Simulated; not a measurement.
Here is a calculation.

The input input.yaml:

```yaml
crystal:
  lattice:
    - [3.898804, -0.046879, -0.023651]
    - [-0.046879, 3.871092, 0.030401]
    - [-0.026128, 0.033585, 4.275083]
  atoms:
    - { symbol: Pb, position: [0.0, 0.0, 0.12358795] }
    - { symbol: Ti, position: [0.5, 0.5, 0.58251444] }
    - { symbol: O, position: [0.5, 0.5, 0.99578232] }
    - { symbol: O, position: [0.5, 0.0, 0.49415765] }
    - { symbol: O, position: [0.0, 0.5, 0.49415765] }
hamiltonian:
  xc: blyp
  pseudopotentials: { kind: nc, source: spms }
kpoints:
  mp_grid: { grid: [5, 5, 5] }
scf:
  occupations: { method: gaussian, width: 0.15 }
output:
  forces: true
  stress: true
  eigenvalues: true
  xc_energy_on_converged_density: [lda, pbe, pbesol, rpbe, revpbe, r2scan]
  write_density: true
  write_potential: true
  elf: true
  volumetric_format: npy
```

Potentials or basis: SPMS NC.

Run with:

```console
$ dft run input.yaml --threads 2 --pin off --max-ram 5120MiB --backend cpu --events-out ev --progress --plain --runs-dir out
```

Question: What does it give for the band gap on the k mesh?

Answer: 2.13 eV, indirect (least direct gap 2.72 eV).

Question: Estimate the largest force.

Answer: 0.190 eV/Å.

Stress tensor (GPa, compression positive):
```
 7.91  2.42  1.00
 2.42  9.06 -1.31
 1.00 -1.31  9.16
```

Caveat: the potentials were made for another functional, which shifts forces and pressure; odd divisions of the mesh miss points on the zone boundary, where band edges often lie, so the gap on the mesh can be too wide; the pressure holds a Pulay correction of +0.4 GPa for the finite cutoff; spin-orbit coupling is left out, which as a rule narrows the gap of such compounds by several tenths of an eV. A k mesh can miss the band edges.

The run behind this (5 atoms in its input) took 25 s (wall time) on 2 threads of Arm Neoverse V2, with a peak memory of 0.51 GiB. The host was shared, so the time is rough. The program was a development build.
